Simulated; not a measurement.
# AlAgS$_{2}$: moving Al off its site

AlAgS$_{2}$, P3m1, a = 3.500 Å, c = 6.840 Å (as given, not relaxed at this level: -0.3 GPa, forces to 1.18 eV/Å). The structure is a COD entry; whether it is the stable form wasn't checked. The program: PBEsol, PAW, 420 eV, Γ-centred 9×9×4 mesh on 4 atoms, Gaussian smearing 0.05 eV; no spin polarisation.

```yaml
crystal:
  lattice:
    - [3.50000, 0.00000, 0.00000]
    - [-1.75000, 3.03109, 0.00000]
    - [0.00000, 0.00000, 6.84000]
  atoms:
    - { symbol: Al, position: [0.00000, 0.00000, 0.00000] }
    - { symbol: Ag, position: [0.33333, 0.66667, 0.54500] }
    - { symbol: S, position: [0.33333, 0.66667, 0.18600] }
    - { symbol: S, position: [0.66667, 0.33333, 0.81400] }
```

Atom 1 (Al) moves by x along the unit vector (0.000, 0.000, 1.000), with its periodic images; all else is held. y is the free energy of the cell over the start, F the force along the path summed over the moved atoms.

| x (Å) | y (meV) | F (eV/Å) |
| --- | --- | --- |
| -0.5000 | ? | ? |
| -0.3750 | 1251.7 | 5.38 |
| -0.2500 | 651.5 | 4.16 |
| -0.1250 | 224.4 | 2.64 |
| 0.0000 | 0.0 | 0.94 |
| 0.1250 | -8.2 | -0.80 |
| 0.2500 | 195.8 | -2.44 |
| 0.3750 | 591.4 | -3.84 |
| 0.4375 | 850.1 | -4.42 |
| 0.5000 | 1141.9 | -4.90 |

Q: Fit y = c1 x + c2 x² + c3 x³ to the energies of the other rows, give the force constant, and predict energy and force of the missing row.

A: Least squares on the rows shown. y = −852.07 x + 6550.8 x² − 450.83 x³. The force constant is 2 c2 = 13.1 eV/Å² (for all images moving together, not for a lone atom). The force −dy/dx at the missing row is 7.74 eV/Å (computed 6.03). With a term in x⁴ added, the coefficient of x² becomes 6956, 6 % more, which shows how far this figure hangs on the form. At x = -0.5000 the fit asked for gives 2120.1 meV. The run gave 1974.6 meV, so the fit is 145.5 meV too high, 7.3 % of the span of the series, against an rms of 12.9 meV on the fitted rows. The row lies outside the fitted range. With a term in x⁴ added, a fit to the same known rows predicts 1978.4 meV, so most of the miss is curvature that the known rows already hold. The records add, with no proof that it causes the miss: the gap is closed there and open in the run one row down.

Run times: 10 of the runs behind this (PBEsol single point; inputs of 4 atoms) took 3.6 to 4 s of wall time each (median 3.8 s), on one thread (processor not recorded). The program was a development build.
